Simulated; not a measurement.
# Cs₂S₅: a ladder of calculations

Cell of run 1: a structure deposited in the COD, taken as it stands.

Space group P2_12_12_1 (No. 19); a = 6.7800, b = 7.1480, c = 18.4800 Å.

| site | Wyckoff | site symmetry | x | y | z |
| --- | --- | --- | --- | --- | --- |
| Cs1 | 4a | 1 | 0.9273 | 0.2414 | 0.8360 |
| Cs5 | 4a | 1 | 0.3863 | 0.4242 | 0.5177 |
| S9 | 4a | 1 | 0.4170 | 0.9254 | 0.5290 |
| S13 | 4a | 1 | 0.7414 | 0.3089 | 0.6498 |
| S17 | 4a | 1 | 0.5621 | 0.0998 | 0.6909 |
| S21 | 4a | 1 | 0.0293 | 0.2357 | 0.6539 |
| S25 | 4a | 1 | 0.5728 | 0.8755 | 0.6195 |

One atom of each set is listed.

Relaxed positions (PBE, cell held):

Cs1 (0.9291, 0.2453, 0.8357)
Cs5 (0.3837, 0.4225, 0.5159)
S9 (0.4054, 0.9226, 0.5274)
S13 (0.7427, 0.3162, 0.6512)
S17 (0.5597, 0.1033, 0.6914)
S21 (0.0356, 0.2416, 0.6541)
S25 (0.5643, 0.8745, 0.6202)

All runs are DFT with the program (plane waves and PAW, scalar-relativistic unless spin–orbit coupling is named, Γ-centred meshes, Fermi–Dirac smearing where given) in this cell.

Run 1: PBE, atoms as given; 420 eV, 5×4×2 k-points, smearing 0.05 eV.
Run 2: PBE, atoms relaxed; 420 eV, 5×4×2 k-points, smearing 0.05 eV.
Run 3: r2SCAN, at the relaxed atoms; 500 eV, 5×4×2 k-points, smearing 0.05 eV.
Run 4: PBE, at the relaxed atoms; 350 eV, 5×4×2 k-points, smearing 0.05 eV; this cutoff lies below the one recommended for these PAW files.

(1) What does each run give, and what moves the gradients most?

Answers

(1) 

| run | S9 V_zz (η) | S13 V_zz (η) | S21 V_zz (η) | S25 V_zz (η) |
| --- | --- | --- | --- | --- |
| 1 | 26.4 (0.22) | -23.7 (0.68) | 27.1 (0.22) | -23.9 (0.67) |
| 2 | 27.6 (0.21) | -24.1 (0.65) | 28.1 (0.22) | -24.5 (0.64) |
| 3 | 28.2 (0.20) | -24.7 (0.66) | 28.7 (0.21) | -25.1 (0.65) |
| 4 | 27.6 (0.21) | -24.1 (0.65) | 28.1 (0.22) | -24.5 (0.64) |

V_zz in 10²¹ V/m²; 4 of the 7 sets of like atoms are followed. Against run 1, the gradient tensors on these sites move by at most 1.66 in run 2 (S25), 1.90 in run 3 (S9), 1.66 in run 4 (S25). Taken one at a time, the positions of the atoms (as given or relaxed) move the tensors on these sites by up to 1.66 (largest principal value of the change, on S25), the functional (r2SCAN with its higher cutoff) by 0.63 (S25), the cutoff by 0.01.

In run 1 the atoms aren't at the calculated equilibrium (largest force 0.79 eV/Å).

Time and hardware: 4 timed runs behind this (inputs of 28 atoms) took 2.7 to 7.8 min of wall time each, on 2 threads of Arm Neoverse V1. Launch command: `dft run input.yaml --threads 2 --pin off --max-ram 5120MiB --backend cpu --events-out ev --progress --plain --runs-dir out`. The hosts were shared with other jobs. The program was a development build.
